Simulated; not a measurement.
LaBi:

```
CELL_PARAMETERS angstrom
0.00000 3.28250 3.28250
3.28250 0.00000 3.28250
3.28250 3.28250 0.00000
ATOMIC_POSITIONS crystal
Bi 0.50000 0.50000 0.50000
La 0.00000 0.00000 0.00000
```

```yaml
Program: an electronic-structure code
Task: relaxation of cell and atoms
Functional: PBEsol
Dispersion: D4
Potentials_or_basis: built-in PAW
Cutoff: "420 eV (not typed: the program's choice for these potentials)"
k_mesh: 7 × 7 × 7
Occupations: fermi-dirac, width 0.05 eV
Spin: no spin polarisation
```

At the start: volume 35.37 Å³/atom.

Task: Where does the relaxation end?

Result: It ends after 4 steps and the volume is 34.60 Å³/atom (-2.2 %); space group Fm-3m (No. 225, to 0.05 Å).

Step by step:
| step | energy change (eV) | largest force (eV/Å) | volume (Å³) |
| --- | --- | --- | --- |
| 1 | 0.0000 | 0.0000 | 70.74 |
| 2 | -0.0039 | 0.0000 | 68.22 |
| 3 | -0.0061 | 0.0000 | 69.20 |
| 4 | -0.0059 | 0.0000 | 69.20 |

Final structure:
```
Bi La
1.0
     0.00000    3.25850    3.25850
     3.25850    0.00000    3.25850
     3.25850    3.25850    0.00000
Bi La
1 1
Direct
  0.50000 0.50000 0.50000
  0.00000 0.00000 0.00000
```

Caveat: the plane-wave basis is chosen anew once the cell has moved, so the energies of steps on either side of that aren't comparable; the PAW data sets come from PBE, with cores solved anew for the run's functional, which leaves a small shift of forces and pressure.

The PBEsol+D4 cell relaxation behind this (2 atoms in its input) needed 4.1 s (wall time) on 2 threads of Arm Neoverse V1, with a peak memory of 0.36 GiB. Launch command: `dft run input.yaml --threads 2 --pin off --max-ram 5632MiB --backend cpu --events-out ev --progress --plain --runs-dir out`. The host was shared, and the program was a development build.
